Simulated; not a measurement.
# TiAs (P6_3/mmc): reference runs

Reference runs on TiAs: the cell as given and a disturbed copy, and energy against volume gives the equilibrium volume and stiffness.

All numbers are computed with an electronic-structure code; they aren't measurements. Logs are shortened: lines on timing, memory, paths and dates and some standing lists are left out, and cuts for length are marked.

### 1 The crystal as given

It takes space group P6_3/mmc (No. 194, hexagonal). Conventional cell: a = 3.680 Å, b = 3.680 Å, c = 6.024 Å, α = 90.00°, β = 90.00°, γ = 120.00°. Around As (site symmetry -6m2) lie 6 Ti at 2.60 Å. Ti (site symmetry -3m) is surrounded by 6 As at 2.60 Å.

The cell is a database's computed one.

### 2 Single point, PBE

input.yaml reads:

```yaml
crystal:
  lattice:
    - [3.6801875022, 0.0, 0.0]
    - [-1.8400937511, 3.1871358676, 0.0]
    - [0.0, 0.0, 6.02366704]
  atoms:
    - { symbol: As, position: [0.3333333333, 0.6666666667, 0.25] }
    - { symbol: As, position: [0.6666666667, 0.3333333333, 0.75] }
    - { symbol: Ti, position: [0.0, 0.0, 0.0] }
    - { symbol: Ti, position: [0.0, 0.0, 0.5] }
hamiltonian:
  xc: pbe
  pseudopotentials: { kind: paw }
kpoints:
  mp_grid: { grid: [8, 8, 5] }
scf:
  occupations: { method: fermi_dirac, width: 0.05 }
output:
  forces: true
  stress: true
  eigenvalues: true
  write_density: true
  write_potential: true
  elf: true
  volumetric_format: npy
```

Potentials or basis: built-in PAW.

Launch:

```
dft run input.yaml --threads 2 --pin off --max-ram 5120MiB --backend cpu --events-out ev --progress --plain --runs-dir out
```

Log:

```text
Warning: RAYON_NUM_THREADS=2 ignored (pool sized by the plan → 2); use --threads N
Engine: dft, x86_64-unknown-linux-gnu
Pseudopotentials: kind: paw
Pseudopotential: As, paw, valence charge 15, recommended cutoff 420 eV (normal), As.paw
Pseudopotential: Ti, paw, valence charge 12, recommended cutoff 420 eV (normal), Ti.paw
Functional definition: PBE
  parameter kappa = 0.804
  parameter beta = 0.06672455060314922
  exchange = pbe_x(kappa = kappa, mu = beta*pi^2/3)
  correlation = pbe_c(beta = beta)
Crystal: 4 atoms, lattice volume = 70.653 Å³
Basis set: ecut = 420 eV, 1389 PW (Γ), exchange–correlation on 50×50×90 points (8 copies of the dense FFT grid, shifted against one another)
Bands: 33, of which v1, the nominal top of the filled ones, is band 27 counted from 1 (26 counted from 0)
Symmetry: 24 space group operations
Space group: P63/mmc (ITA 194), of the structure as read, at distance tolerance 4.1e-5 Å
k-points: 30 of 320
Non-local potential: As, projectors of the file, l = 0: 2, l = 1: 2, l = 2: 3, l = 3: 1
Non-local potential: Ti, projectors of the file, l = 0: 3, l = 1: 2, l = 2: 3, l = 3: 1
PAW form: soft (Blöchl's): semilocal exchange-correlation on the pseudo side does not see the compensation charge
PAW one-centre angular grid: As, 590 points (default); XC on 64 Gauss nodes
PAW one-centre angular grid: Ti, 590 points (default); XC on 64 Gauss nodes
Initial density: superposition of atomic densities (neutral atoms: chi_scale 0, normalization atom), corrected by the library's trained network
Initial wavefunctions: pseudopotential atomic-orbital guess
Functional: x = pbe(κ = 0.804, μ = 0.2195149727645171), c = pbe(β = 0.06672455060314922)
SCF iter   1: F=—  HF=-14715.272607 eV  |F-HF|=—  |Δ(HF+E_count)|=         —  Δρ=2.23e-3  dr2=2.76e-3  ethr=1.77e-3  ⟨swp⟩=5.6  Hψ=3599  notcnv=0
preconditioner: auto → Kerker (q_TF=auto, 2.609 Å⁻¹)  [metal: Δε(μ)=0.015 eV  Ē_g=5.959 eV  σ=0.050 eV  W_gap=0.07  n_scr=22 (ndim 8)  ℏωp=18.7 eV  f_vac=0.000  D(μ)=4.68/eV (n_scr^D=42)]
SCF iter   2: F=—  HF=-14715.272094 eV  |F-HF|=—  |Δ(HF+E_count)|=   5.13e-4  Δρ=1.21e-3  dr2=8.68e-4  ethr=5.11e-6  ⟨swp⟩=2.6  Hψ=1990  notcnv=0
SCF iter   3: F=—  HF=-14715.272210 eV  |F-HF|=—  |Δ(HF+E_count)|=   1.16e-4  Δρ=3.49e-4  dr2=1.16e-4  ethr=1.61e-6  ⟨swp⟩=2.0  Hψ=1745  notcnv=0
SCF iter   4: F=—  HF=-14715.272157 eV  |F-HF|=—  |Δ(HF+E_count)|=   5.33e-5  Δρ=1.60e-4  dr2=2.74e-5  ethr=2.15e-7  ⟨swp⟩=2.0  Hψ=1716  notcnv=0
SCF iter   5: F=—  HF=-14715.272169 eV  |F-HF|=—  |Δ(HF+E_count)|=   1.27e-5  Δρ=5.75e-5  dr2=1.80e-6  ethr=5.07e-8  ⟨swp⟩=2.0  Hψ=1261  notcnv=0
SCF iter   6: F=-14715.272170 eV  HF=-14715.272170 eV  |F-HF|=1.62e-8  |Δ(HF+E_count)|=   4.19e-7  Δρ=9.41e-6  dr2=4.63e-8  ethr=1.85e-10  ⟨swp⟩=5.3  Hψ=6167  notcnv=0
SCF 1 converged in 6 iterations: F = -14715.272170 eV  dr2 = 4.63e-8
SCF converged after 6 iterations
Free energy (F): -14715.272170 eV
Harris-Foulkes:  -14715.272170 eV  (|F-HF|=1.62e-8)
Internal energy: -14715.236583 eV  (E = F + TS)
E sigma→0 (E₀):  -14715.254376 eV
Entropy (-TS):   -0.035587 eV (-8.897 meV/atom)
Fermi energy:    13.342570 eV
--- Per-component energies (eV) ---
  E_band       = -704.028374
  E_kinetic    = 754.833820
  E_local      = -4720.351154  (includes V_loc(G=0)·N_el)
  E_nonlocal   = -1324.472667
  E_hartree    = 2435.600876
  E_xc         = -356.150962
  E_vxc        = -406.337875  (∫ρ·V_xc dr)
  E_paw        = -5766.494031  (= ΣΔE_a)
  E_vpaw       = 121.101673  (= ΣTr[D̂ρ^β])
  E_aug_tail   = 0.000264  (compensation charges beyond the density's cutoff)
  E_ewald      = -5738.202728
  E_smearing   = -0.035587  (= −TS)
  E_closure    = 0.000000  (closes the sum)
  Σ components = -14715.272170   (vs F -14715.272170, Δ=0.00e0)
--- Forces (eV/Å), atoms counted from 1 ---
  atom   1  As    -0.00000000    -0.00000000     0.00000000
  atom   2  As    -0.00000000     0.00000000     0.00000000
  atom   3  Ti    -0.00000000     0.00000000    -0.00000000
  atom   4  Ti    -0.00000000     0.00000000     0.00000000
  max |Σ_I F_I| component: 6.94e-18 eV/Å
--- Stress (GPa, compression-positive) ---
        0.499677      -0.000000       0.000000
        0.000000       0.499677       0.000000
        0.000000       0.000000       2.311124
  P = ⅓ Tr σ = 1.1035 GPa (11.035 kbar)
--- Band table (eV; the first three rows and the last of 30) ---
  k-point 0: bands = ["-44.0027", "-43.9747", "-22.0471", "-22.0471", "-22.0390", "-22.0390", "-22.0295", "-22.0295", "-22.0274", "-22.0262", "-22.0181", "-22.0181", "-20.3088", "-20.3088", "-20.2905", "-20.2787", "-20.2787", "-20.0137", "0.5187", "2.6152", "7.3552", "10.4504", "10.4504", "11.9726", "13.1270", "13.1270", "13.2703", "13.2703", "14.0984", "14.1404", "14.1404", "14.8415", "14.8415"]
  k-point 1: bands = ["-44.0001", "-43.9774", "-22.0469", "-22.0469", "-22.0410", "-22.0410", "-22.0273", "-22.0272", "-22.0272", "-22.0263", "-22.0187", "-22.0187", "-20.3059", "-20.3059", "-20.2815", "-20.2815", "-20.2646", "-20.0406", "0.6599", "2.3044", "7.8772", "10.5939", "10.5939", "11.7010", "12.5738", "12.5738", "13.2327", "13.2327", "13.8278", "14.2733", "14.2733", "15.3586", "15.3586"]
  k-point 2: bands = ["-43.9931", "-43.9844", "-22.0460", "-22.0460", "-22.0440", "-22.0440", "-22.0269", "-22.0265", "-22.0234", "-22.0234", "-22.0204", "-22.0204", "-20.2984", "-20.2984", "-20.2891", "-20.2891", "-20.1962", "-20.1107", "1.0647", "1.6672", "9.1195", "10.5923", "11.0173", "11.0173", "11.6970", "11.6970", "13.5279", "13.5279", "13.9356", "13.9356", "14.0020", "14.7815", "16.5077"]
  k-point 29: bands = ["-43.9882", "-43.9798", "-22.0511", "-22.0496", "-22.0446", "-22.0433", "-22.0232", "-22.0230", "-22.0211", "-22.0180", "-22.0166", "-22.0162", "-20.3580", "-20.3452", "-20.3347", "-20.3216", "-20.1702", "-20.0878", "2.6709", "2.6763", "8.4016", "8.5884", "9.5016", "10.0408", "10.6304", "10.6418", "13.4641", "13.5871", "14.2102", "14.5788", "14.7530", "14.9939", "15.2102"]
```

It took 3 s on 2 threads of AMD EPYC 7R43 (Zen 3), shared host; peak memory 0.43 GiB.

What came out:

```
Free energy            : -14715.2722 eV
Pressure               : 1.1 GPa
Band gap on the k mesh : none (metal or under the smearing width)
```

### 3 Single point, PBE (atoms moved at random, drawn with an rms of 0.05 Å)

input.yaml reads:

```yaml
crystal:
  lattice:
    - [3.6801875022, 0.0, 0.0]
    - [-1.8400937511, 3.1871358676, 0.0]
    - [0.0, 0.0, 6.02366704]
  atoms:
    - { symbol: As, position: [0.345654, 0.669543, 0.24646] }
    - { symbol: As, position: [0.680481, 0.347918, 0.753199] }
    - { symbol: Ti, position: [-0.00874, -0.00692, -0.002476] }
    - { symbol: Ti, position: [0.003778, 0.006743, 0.482635] }
hamiltonian:
  xc: pbe
  pseudopotentials: { kind: paw }
kpoints:
  mp_grid: { grid: [8, 8, 5] }
scf:
  occupations: { method: fermi_dirac, width: 0.05 }
output:
  forces: true
  stress: true
  eigenvalues: true
```

Potentials or basis: built-in PAW.

Launch:

```
dft run input.yaml --threads 2 --pin off --max-ram 5120MiB --backend cpu --events-out ev --progress --plain --runs-dir out
```

Run time: 15 s. Hardware: 2 threads of AMD EPYC 7R43 (Zen 3), shared host; peak memory 0.59 GiB.

The run converged. Its results:

| Property | Result |
| --- | --- |
| Free energy | -14715.1885 eV |
| Pressure | 1.7 GPa |
| Largest force | 0.985 eV/Å |
| Band gap on the k mesh | none (metal or under the smearing width) |

Forces on the atoms (eV/Å):
```
As  -0.439 -0.052 -0.178
As  -0.192 -0.402 -0.651
Ti   0.417  0.474 -0.133
Ti   0.214 -0.020  0.962
```

Stress tensor (GPa, compression positive):
```
0.62 0.49 0.06
0.49 1.74 0.15
0.06 0.15 2.76
```

Levels at points of the mesh, in eV from the Fermi level:
| k point | band 24 | band 25 | band 26 | band 27 | band 28 | band 29 | band 30 | band 31 |
| --- | --- | --- | --- | --- | --- | --- | --- | --- |
| (0.00, 0.00, 0.00) | -1.40 | -0.27 | -0.27 | -0.14 | -0.11 | 0.81 | 0.83 | 0.96 |
| (0.00, -0.50, 0.00) | -3.10 | -2.90 | -1.63 | -1.32 | 0.57 | 1.04 | 1.07 | 1.27 |
| (-0.50, 0.00, 0.00) | -3.06 | -2.93 | -1.52 | -1.46 | 0.59 | 1.04 | 1.06 | 1.29 |
| (-0.50, -0.50, 0.00) | -3.03 | -2.95 | -1.66 | -1.30 | 0.62 | 1.02 | 1.07 | 1.30 |

### 4 Single point, PBE, 16.60 Å³/atom (volume scaled by 0.94)

input.yaml reads:

```yaml
crystal:
  lattice:
    - [3.6050605546, 0.0, 0.0]
    - [-1.8025302773, 3.1220740225, 0.0]
    - [0.0, 0.0, 5.9007005559]
  atoms:
    - { symbol: As, position: [0.3333333333, 0.6666666667, 0.25] }
    - { symbol: As, position: [0.6666666667, 0.3333333333, 0.75] }
    - { symbol: Ti, position: [0.0, 0.0, 0.0] }
    - { symbol: Ti, position: [0.0, 0.0, 0.5] }
hamiltonian:
  xc: pbe
  pseudopotentials: { kind: paw }
kpoints:
  mp_grid: { grid: [8, 8, 5] }
scf:
  occupations: { method: fermi_dirac, width: 0.05 }
output:
  forces: true
  stress: true
  eigenvalues: true
  write_density: true
  write_potential: true
  elf: true
  volumetric_format: npy
```

Potentials or basis: built-in PAW.

Launch:

```
dft run input.yaml --threads 2 --pin off --max-ram 5120MiB --backend cpu --events-out ev --progress --plain --runs-dir out
```

Log:

```text
Warning: RAYON_NUM_THREADS=2 ignored (pool sized by the plan → 2); use --threads N
[... 6 set-up lines as earlier in the session ...]
[... 54 lines left out ...]
--- Stress (GPa, compression-positive) ---
        8.528991       0.000000       0.000000
        0.000000       8.528991       0.000000
        0.000000       0.000000      12.152427
  P = ⅓ Tr σ = 9.7368 GPa (97.368 kbar)
--- Band table (eV; the first three rows and the last of 30) ---
  k-point 0: bands = ["-42.8300", "-42.7932", "-21.0438", "-21.0438", "-21.0334", "-21.0334", "-21.0246", "-21.0246", "-21.0203", "-21.0183", "-21.0095", "-21.0095", "-19.1749", "-19.1446", "-19.1446", "-19.1065", "-19.1065", "-18.8297", "1.2195", "3.5470", "8.1112", "11.3292", "11.3292", "12.8755", "14.1205", "14.1205", "14.2952", "14.2952", "15.2832", "15.3343", "15.3343", "16.0199", "16.0199"]
  k-point 1: bands = ["-42.8265", "-42.7967", "-21.0436", "-21.0436", "-21.0364", "-21.0364", "-21.0211", "-21.0211", "-21.0200", "-21.0185", "-21.0101", "-21.0101", "-19.1427", "-19.1410", "-19.1410", "-19.1102", "-19.1102", "-18.8635", "1.3732", "3.1897", "8.6836", "11.4823", "11.4823", "12.6196", "13.5843", "13.5843", "14.2367", "14.2367", "15.0117", "15.4096", "15.4096", "16.5971", "16.5971"]
  k-point 2: bands = ["-42.8174", "-42.8060", "-21.0426", "-21.0426", "-21.0403", "-21.0403", "-21.0194", "-21.0189", "-21.0161", "-21.0161", "-21.0123", "-21.0123", "-19.1315", "-19.1315", "-19.1198", "-19.1198", "-19.0578", "-18.9511", "1.8149", "2.4769", "10.0083", "11.5306", "11.9339", "11.9339", "12.6572", "12.6572", "14.5624", "14.5624", "15.0170", "15.0170", "15.1698", "15.9886", "17.8337"]
  k-point 29: bands = ["-42.8105", "-42.7995", "-21.0494", "-21.0476", "-21.0409", "-21.0393", "-21.0145", "-21.0142", "-21.0130", "-21.0091", "-21.0075", "-21.0069", "-19.2105", "-19.1937", "-19.1796", "-19.1624", "-19.0224", "-18.9204", "3.5784", "3.5787", "9.1964", "9.3776", "10.4078", "10.9916", "11.5353", "11.5503", "14.4846", "14.6143", "15.3222", "15.7290", "15.9470", "16.2137", "16.4565"]
```

v_z.tsv:

```text
# z_ang	v_es[eV]	v_tot[eV]
# format = dft-planar-average/11
# xc	pbe
# density_cutoff_ev	1680
# datasets	As=:simpson_from_first_knot:soft	Ti=:simpson_from_first_knot:soft
# lattice	3.605060555	0.000000000	0.000000000
# lattice	-1.802530277	3.122074022	0.000000000
# lattice	0.000000000	0.000000000	5.900700556
# sites	4
# site	33	-0.000000000	2.081382682	1.475175139
# site	33	1.802530277	1.040691341	4.425525417
# site	22	0.000000000	0.000000000	0.000000000
# site	22	0.000000000	0.000000000	2.950350278
0.000000	5.934551e0	-5.510328e0
0.147518	6.101767e0	-5.305473e0
0.295035	6.588462e0	-4.703667e0
0.442553	7.270396e0	-3.850223e0
0.590070	7.859824e0	-3.071313e0
0.737588	8.392749e0	-2.403821e0
[... 32 lines left out ...]
5.605666	6.588462e0	-4.703667e0
5.753183	6.101767e0	-5.305473e0
```

Run time: 2.1 s. Hardware: 2 threads of AMD EPYC 7R43 (Zen 3), shared host; peak memory 0.45 GiB.

What came out:

* Free energy: -14715.1348 eV
* Pressure: 9.7 GPa
* Band gap on the k mesh: none (metal or under the smearing width)

### 5 Single point, PBE, 16.96 Å³/atom (volume scaled by 0.96)

Changes to input.yaml since step 4:

```diff
@@ -2,5 +2,5 @@
   lattice:
-    - [3.6050605546, 0.0, 0.0]
-    - [-1.8025302773, 3.1220740225, 0.0]
-    - [0.0, 0.0, 5.9007005559]
+    - [3.6304491415, 0.0, 0.0]
+    - [-1.8152245707, 3.1440611837, 0.0]
+    - [0.0, 0.0, 5.9422561543]
   atoms:
```

Launch:

```
dft run input.yaml --threads 2 --pin off --max-ram 5120MiB --backend cpu --events-out ev --progress --plain --runs-dir out
```

Run time: 2.3 s. Hardware: 2 threads of AMD EPYC 7R43 (Zen 3), shared host; peak memory 0.44 GiB.

Results (log left out):

| Quantity | Value |
| --- | --- |
| Free energy | -14715.2063 eV |
| Pressure | 6.6 GPa |
| Band gap on the k mesh | none (metal or under the smearing width) |

### 6 Single point, PBE, 17.31 Å³/atom (volume scaled by 0.98)

Changes to input.yaml since step 5:

```diff
@@ -2,5 +2,5 @@
   lattice:
-    - [3.6304491415, 0.0, 0.0]
-    - [-1.8152245707, 3.1440611837, 0.0]
-    - [0.0, 0.0, 5.9422561543]
+    - [3.655487513, 0.0, 0.0]
+    - [-1.8277437565, 3.1657450495, 0.0]
+    - [0.0, 0.0, 5.9832385263]
   atoms:
@@ -21,5 +21 @@
   eigenvalues: true
-  write_density: true
-  write_potential: true
-  elf: true
-  volumetric_format: npy
```

Potentials or basis: built-in PAW.

Launch:

```
dft run input.yaml --threads 2 --pin off --max-ram 5120MiB --backend cpu --events-out ev --progress --plain --runs-dir out
```

It took 1.9 s on 2 threads of AMD EPYC 7R43 (Zen 3), shared host; peak memory 0.44 GiB.

Results (log left out):

- Free energy: -14715.2513 eV
- Pressure: 3.7 GPa
- Band gap on the k mesh: none (metal or under the smearing width)

### 7 Single point, PBE, 17.66 Å³/atom

Changes to input.yaml since step 6:

```diff
@@ -2,5 +2,5 @@
   lattice:
-    - [3.655487513, 0.0, 0.0]
-    - [-1.8277437565, 3.1657450495, 0.0]
-    - [0.0, 0.0, 5.9832385263]
+    - [3.6801875022, 0.0, 0.0]
+    - [-1.8400937511, 3.1871358676, 0.0]
+    - [0.0, 0.0, 6.02366704]
   atoms:
@@ -21 +21,5 @@
   eigenvalues: true
+  write_density: true
+  write_potential: true
+  elf: true
+  volumetric_format: npy
```

Launch:

```
dft run input.yaml --threads 2 --pin off --max-ram 5120MiB --backend cpu --events-out ev --progress --plain --runs-dir out
```

Run time: 2.8 s. Hardware: 2 threads of AMD EPYC 7R43 (Zen 3), shared host; peak memory 0.43 GiB.

The run converged. Its results:

* Free energy: -14715.2722 eV
* Pressure: 1.1 GPa
* Band gap on the k mesh: none (metal or under the smearing width)

### 8 Single point, PBE, 18.02 Å³/atom (volume scaled by 1.02)

Changes to input.yaml since step 7:

```diff
@@ -2,5 +2,5 @@
   lattice:
-    - [3.6801875022, 0.0, 0.0]
-    - [-1.8400937511, 3.1871358676, 0.0]
-    - [0.0, 0.0, 6.02366704]
+    - [3.7045603152, 0.0, 0.0]
+    - [-1.8522801576, 3.2082433428, 0.0]
+    - [0.0, 0.0, 6.0635600373]
   atoms:
```

Launch:

```
dft run input.yaml --threads 2 --pin off --max-ram 5120MiB --backend cpu --events-out ev --progress --plain --runs-dir out
```

Run time: 3.3 s. Hardware: 2 threads of AMD EPYC 7R43 (Zen 3), shared host; peak memory 0.44 GiB.

It converged, with:

```yaml
Free_energy: -14715.2715 eV
Pressure: -1.2 GPa
Band_gap_on_the_k_mesh: none (metal or under the smearing width)
```

### 9 Single point, PBE, 18.37 Å³/atom (volume scaled by 1.04)

Changes to input.yaml since step 8:

```diff
@@ -2,5 +2,5 @@
   lattice:
-    - [3.7045603152, 0.0, 0.0]
-    - [-1.8522801576, 3.2082433428, 0.0]
-    - [0.0, 0.0, 6.0635600373]
+    - [3.7286165757, 0.0, 0.0]
+    - [-1.8643082878, 3.2290766755, 0.0]
+    - [0.0, 0.0, 6.1029349071]
   atoms:
@@ -21,5 +21 @@
   eigenvalues: true
-  write_density: true
-  write_potential: true
-  elf: true
-  volumetric_format: npy
```

Potentials or basis: built-in PAW.

Launch:

```
dft run input.yaml --threads 2 --pin off --max-ram 5120MiB --backend cpu --events-out ev --progress --plain --runs-dir out
```

Run time: 2.6 s. Hardware: 2 threads of AMD EPYC 7R43 (Zen 3), shared host; peak memory 0.43 GiB.

The run converged. Its results:

```
Free energy            : -14715.2513 eV
Pressure               : -3.3 GPa
Band gap on the k mesh : none (metal or under the smearing width)
```

### 10 Single point, PBE, 18.72 Å³/atom (volume scaled by 1.06)

Changes to input.yaml since step 9:

```diff
@@ -2,5 +2,5 @@
   lattice:
-    - [3.7286165757, 0.0, 0.0]
-    - [-1.8643082878, 3.2290766755, 0.0]
-    - [0.0, 0.0, 6.1029349071]
+    - [3.7523663662, 0.0, 0.0]
+    - [-1.8761831831, 3.2496445974, 0.0]
+    - [0.0, 0.0, 6.141808152]
   atoms:
@@ -21 +21,5 @@
   eigenvalues: true
+  write_density: true
+  write_potential: true
+  elf: true
+  volumetric_format: npy
```

Launch:

```
dft run input.yaml --threads 2 --pin off --max-ram 5120MiB --backend cpu --events-out ev --progress --plain --runs-dir out
```

It took 3 s on 2 threads of AMD EPYC 7R43 (Zen 3), shared host; peak memory 0.44 GiB.

It converged, with:

* Free energy: -14715.2136 eV
* Pressure: -5.2 GPa
* Band gap on the k mesh: none (metal or under the smearing width)

### 11 Equation of state, PBE

Potentials or basis: built-in PAW.

No new run: the results of the series are fitted here.

Results:

| Quantity | Value |
| --- | --- |
| Equilibrium volume | 17.83 Å³/atom |
| Bulk modulus at fixed shape and positions | 118 GPa |
| Pressure derivative of the bulk modulus | 4.3 |

Energy against volume, from the lowest point:
```
volume (Å³/atom)  energy (meV/atom)
          16.603              34.35
          16.957              16.46
          17.310               5.23
          17.663               0.00
          18.017               0.17
          18.370               5.22
          18.723              14.64
```

Caveat: the cell was scaled at fixed shape and fractional positions, which overstates the stiffness of a crystal with free parameters, most of all of layers and chains.

### 12 The runs side by side

| task | cell | gap on the mesh (eV) | pressure (GPa) |
| --- | --- | --- | --- |
| single point | as given | none | 1.1 |
| single point | atoms moved at random, drawn with an rms of 0.05 Å | none | 1.7 |
| equation of state | as given | - | - |

Alike in all rows: level PBE; potentials or basis built-in PAW; no spin polarisation; k mesh 8 × 8 × 5; cutoff (eV) 420; smearing fermi-dirac 0.05 eV.

Caveats: the cell was scaled at fixed shape and fractional positions, which overstates the stiffness of a crystal with free parameters, most of all of layers and chains (some runs).

Absolute energies hang on the potentials; compare differences alone.
